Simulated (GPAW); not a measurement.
A run of GPAW 26.7.0 is set up as follows.

Contents of run.py:

```python
from ase import Atoms
from ase.dft.bandgap import bandgap
from ase.io import write
from ase.units import GPa
from gpaw import GPAW, PW

atoms = Atoms(['I', 'I', 'Ni'],
              cell=[[1.946, 1.1235236238, 6.5446666667],
                    [-1.946, 1.1235236238, 6.5446666667],
                    [0.0, -2.2470472477, 6.5446666667]],
              scaled_positions=[[0.75, 0.75, 0.75],
                                [0.25, 0.25, 0.25],
                                [0.0, 0.0, 0.0]],
              pbc=True)
atoms.set_initial_magnetic_moments([0.0, 0.0, 2.0])

calc = GPAW(mode=PW(450),
            xc='LDA',
            kpts={'size': (7, 7, 7), 'gamma': True},
            occupations={'name': 'fermi-dirac', 'width': 0.05},
            nbands=28,
            maxiter=120,
            txt='gpaw.txt')
atoms.calc = calc
energy = atoms.get_potential_energy()
forces = atoms.get_forces()
stress = atoms.get_stress()
calc.write('gs.gpw')
write('result.traj', atoms)
print(f'Energy: {energy:.6f} eV')
print('Forces (eV/A):')
print(forces.round(4))
print('Stress (GPa):', (stress / GPa).round(3))
print('Moments:', calc.get_magnetic_moments().round(3))
print('Fermi level:', round(calc.get_fermi_level(), 4), 'eV')
print(f'Gap: {bandgap(calc)[0]:.4f} eV, direct: {bandgap(calc, direct=True)[0]:.4f} eV')
```

Potentials or basis: the program's PAW data sets (release 1.2.1) made for this functional, pw.

Command:

```console
$ OMP_NUM_THREADS=1 python run.py
```

**Question.** Estimate the site moments.

**Answer.** I +0.17; Ni +1.13 μB.

**Question.** Estimate the net moment.

**Answer.** 1.74 μB per cell.

Stress tensor (GPa, compression positive):
```
-4.71  0.00  0.00
 0.00 -4.71  0.00
 0.00  0.00 -7.20
```

Caveat: the cutoff is short for stress and forces, so pressures can be off by a GPa or more; the stock nickel data set gives pressures a few GPa off other programs; semilocal functionals often make such compounds metallic where correlation or magnetic order opens a gap, which also shifts bond lengths; the program warned that so skewed a cell can give wrong results. Spin-orbit coupling is left out, which matters for the levels of I.

A run of the LDA single point behind this (3 atoms in its input) took 3.8 min on one thread of Arm Neoverse V2. The host was shared with other jobs, which can slow a run.
